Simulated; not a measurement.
The geometry is COD entry 4124025, unchecked; take it as a test cell. The listed cell was then made from it by scaling, straining or moving an atom.

An input for BaGaSnH: DFT, LDA, all-electron PAW with datasets made for the crystal, scalar-relativistic.

Command: `dft run input.yaml --threads 1 --pin off --max-ram 4096MiB --backend cpu --events-out ev --progress --plain --runs-dir out` The run took 2.1 min on 1 thread of AMD EPYC 7R43 64-Core Processor (Zen 3), with other jobs on the host, peak memory 1.5 GiB.

```yaml
crystal:
  lattice:
    - [4.5914004162, -0.0229570021, -0.0229570021]
    - [-2.3155815551, 3.9877479003, -0.008402846]
    - [-0.0271285, -0.0271285, 5.4257]
  atoms:
    - { symbol: Ba, position: [0.3333333333, 0.6666666667, 0.0] }
    - { symbol: Ga, position: [0.0, 0.0, 0.5877] }
    - { symbol: Sn, position: [0.6666666667, 0.3333333333, 0.4594] }
    - { symbol: H, position: [0.0, 0.0, 0.9092] }
kpoints:
  mp_grid: { grid: [6, 6, 5] }
scf:
  occupations: { method: fermi_dirac, width: 0.02 }
hamiltonian:
  xc: lda
  pseudopotentials: { kind: all_electron, datasets: crystal }
output:
  forces: true
  stress: true
  eigenvalues: true
  efg: { contact_densities: true }
```

Set-up and iterations as logged by the program (the results part is left out, to be predicted):

```
hamiltonian.pseudopotentials.datasets: crystal makes datasets for this crystal and solves the spheres of its atoms anew in each pass: cutoff 360.0 eV, the density's 1440.0 eV; for an error of 0.50 meV an atom under PBE, 2.0 meV for the cell; an energy difference from a run of another recipe may be off by several times the error for the cell, under r2SCAN by more, where some 0.1 meV an atom stays at smaller errors; H in spheres of 0.603 Å, 1 of its electrons in bands; Ga in spheres of 1.132 Å, 13 of its electrons in bands; Sn in spheres of 1.376 Å, 14 of its electrons in bands; Ba in spheres of 1.376 Å, 10 of its electrons in bands
Engine: dft
Pseudopotentials: kind: all_electron
Pseudopotential: Ba, paw, valence charge 10, recommended cutoff 360 eV (normal), Koelling and Harmon's equation, gaussian nucleus
Pseudopotential: Ga, paw, valence charge 13, recommended cutoff 360 eV (normal), Koelling and Harmon's equation, gaussian nucleus
Pseudopotential: Sn, paw, valence charge 14, recommended cutoff 360 eV (normal), Koelling and Harmon's equation, gaussian nucleus
Pseudopotential: H, paw, valence charge 1, recommended cutoff 360 eV (normal), Koelling and Harmon's equation, gaussian nucleus
Functional definition: SPW92
  exchange = slater_x
  correlation = pw_c
Crystal: 4 atoms, lattice volume = 99.048 Å³
Basis set: ecut = 360 eV, 1509 PW (Γ)
Bands: 23, of which v1, the nominal top of the filled ones, is band 19 counted from 1 (18 counted from 0)
Symmetry: 1 space group operations
Space group: P1 (ITA 1), of the structure as read, at distance tolerance 4.6e-5 Å
k-points: 92 of 180 (time reversal used)
Non-local potential: Ba, projectors of the file, l = 0: 2, l = 1: 2, l = 2: 2, l = 3: 2
Non-local potential: Ga, projectors of the file, l = 0: 1, l = 1: 1, l = 2: 2
Non-local potential: Sn, projectors of the file, l = 0: 1, l = 1: 1, l = 2: 2
Non-local potential: H, projectors of the file, l = 0: 1, l = 1: 1
PAW form: soft (Blöchl's): semilocal exchange-correlation on the pseudo side does not see the compensation charge
PAW one-centre angular grid: Ba, 194 points (default); XC on its mesh's 1851 points in the sphere
PAW one-centre angular grid: Ga, 590 points (default); XC on its mesh's 1853 points in the sphere
PAW one-centre angular grid: Sn, 590 points (default); XC on its mesh's 1863 points in the sphere
PAW one-centre angular grid: H, 110 points (default); XC on its mesh's 1991 points in the sphere
Initial density: superposition of atomic densities (neutral atoms: chi_scale 0, normalization atom)
Initial wavefunctions: pseudopotential atomic-orbital guess
Functional: x = slater, c = lda
iter 1 solved again at ethr=3.11e-3 eV; its pass at ethr=1.00e-1 eV (dr2=1.18e0 eV) is discarded
SCF iter   1: F=—  HF=-441989.622460 eV  |F-HF|=—  |Δ(HF+E_count)|=         —  Δρ=3.21e-2  dr2=1.19e0  ethr=3.11e-3  ⟨swp⟩=6.1  Hψ=11979  notcnv=0
SCF iter   2: F=—  HF=-441989.270557 eV  |F-HF|=—  |Δ(HF+E_count)|=   3.52e-1  Δρ=1.50e-2  dr2=2.80e-1  ethr=3.11e-3  ⟨swp⟩=3.1  Hψ=4571  notcnv=0  defer=2
iter 3 solved again at ethr=1.93e-5 eV; its pass at ethr=7.38e-4 eV (dr2=7.34e-3 eV) is discarded
SCF iter   3: F=—  HF=-441989.182271 eV  |F-HF|=—  |Δ(HF+E_count)|=   8.83e-2  Δρ=2.92e-3  dr2=7.56e-3  ethr=1.93e-5  ⟨swp⟩=4.8  Hψ=11252  notcnv=0  defer=79
SCF iter   4: F=—  HF=-441989.181462 eV  |F-HF|=—  |Δ(HF+E_count)|=   8.09e-4  Δρ=1.25e-3  dr2=1.43e-3  ethr=1.93e-5  ⟨swp⟩=3.6  Hψ=5032  notcnv=0  defer=46
SCF iter   5: F=—  HF=-441989.181444 eV  |F-HF|=—  |Δ(HF+E_count)|=   1.79e-5  Δρ=5.94e-4  dr2=3.83e-4  ethr=3.77e-6  ⟨swp⟩=3.5  Hψ=5595  notcnv=0  defer=41
SCF iter   6: F=—  HF=-441989.181417 eV  |F-HF|=—  |Δ(HF+E_count)|=   2.74e-5  Δρ=1.10e-4  dr2=1.25e-5  ethr=1.01e-6  ⟨swp⟩=3.4  Hψ=4456  notcnv=0  defer=32
SCF iter   7: F=—  HF=-441989.181425 eV  |F-HF|=—  |Δ(HF+E_count)|=   8.39e-6  Δρ=2.76e-5  dr2=9.54e-7  ethr=3.29e-8  ⟨swp⟩=4.3  Hψ=5394  notcnv=0  defer=22
SCF iter   8: F=—  HF=-441989.181425 eV  |F-HF|=—  |Δ(HF+E_count)|=   1.49e-7  Δρ=8.91e-6  dr2=8.60e-8  ethr=2.51e-9  ⟨swp⟩=3.4  Hψ=4989  notcnv=0  defer=17
SCF iter   9: F=-441989.181425 eV  HF=-441989.181425 eV  |F-HF|=1.53e-8  |Δ(HF+E_count)|=   1.90e-8  Δρ=3.28e-6  dr2=1.44e-8  ethr=2.26e-10  ⟨swp⟩=3.3  Hψ=5282  notcnv=0  defer=16
```

Q: What pressure will this run report?

A: -3.71 GPa (positive in compression).

Q: How large will the largest force be?

A: 0.060 eV/Å.
